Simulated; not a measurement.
Trial structure of SiRu, not yet relaxed:

```xyz
2
Lattice="3.0158 0.0000 0.0000 -1.5079 2.6117 0.0000 0.0000 0.0000 2.9360" Properties=species:S:1:pos:R:3 pbc="T T T"
Si    1.5079    0.8706    1.4680
Ru    0.0000    0.0000    0.0000
```

All numbers below come from an electronic-structure code, DFT PBE, scalar-relativistic, plane waves, PAW. Plane waves to 420 eV, a k mesh through Γ of 6×6×6 on the computed 2-atom cell and Gaussian smearing (0.10 eV); no spin polarisation.

Energies over the elements count from the elements' standard structures at the same level, with no fitted energy shifts.

Q: What does a single point on this coarse mesh give?

A: The pressure is 65.7 GPa (the mean over three directions, positive in compression), the largest force is 0.00 eV/Å (symmetry fixes the atoms), and the energy is 0.00 eV/atom against the elements. The shortest distance is 2.28 Å.

Q: Is it a good guess?

A: A rough one: relaxing gains about 0.50 eV/atom (the start's value is from the coarse mesh, so the gain is rough) in 12 ionic steps and ends at −0.49 eV/atom on the finer mesh. The symmetry stays P-6m2 (No. 187). The end has the tungsten carbide type. The volume per atom grows by 24.0 %, from 11.6 to 14.3 Å³. The shortest distance goes from 2.28 Å (Si–Ru) to 2.43 Å (Si–Ru). The ratio c/a of the conventional cell changes by a factor of 0.89. Conventional cell: a = 3.365 Å, c = 2.924 Å. Around Si lie 6 Ru at 2.43 Å; around Ru lie 6 Si at 2.43 Å.

The last run used an 18×18×20 mesh (in the run's order of axes) for its 2-atom cell and Gaussian smearing of 0.10 eV. The relaxation can't lower the symmetry of the start, and the grade says only how near the guess is to its own end. A structure relaxed within its symmetry needn't be a true minimum. Another cell of SiRu relaxed alike, in P2_13 (a Materials Project cell), lies 141 meV/atom lower, so this cell isn't the stable form at this level.

Wall time of the runs, where recorded: PBE single point (2 runs, 2 atoms), 0.77 to 3.3 s each; PBE cell relaxation (3 runs, 2 to 8 atoms), 6.7 to 45 s each. They ran on one thread of Intel Xeon Platinum 8488C (Sapphire Rapids). Launch command: `dft run input.yaml --threads 1 --pin off --max-ram 2560MiB --backend cpu --events-out ev --progress --plain --runs-dir out`. Each time covers all that its run computed. The hosts were shared, so the times are rough. The program was a development build.
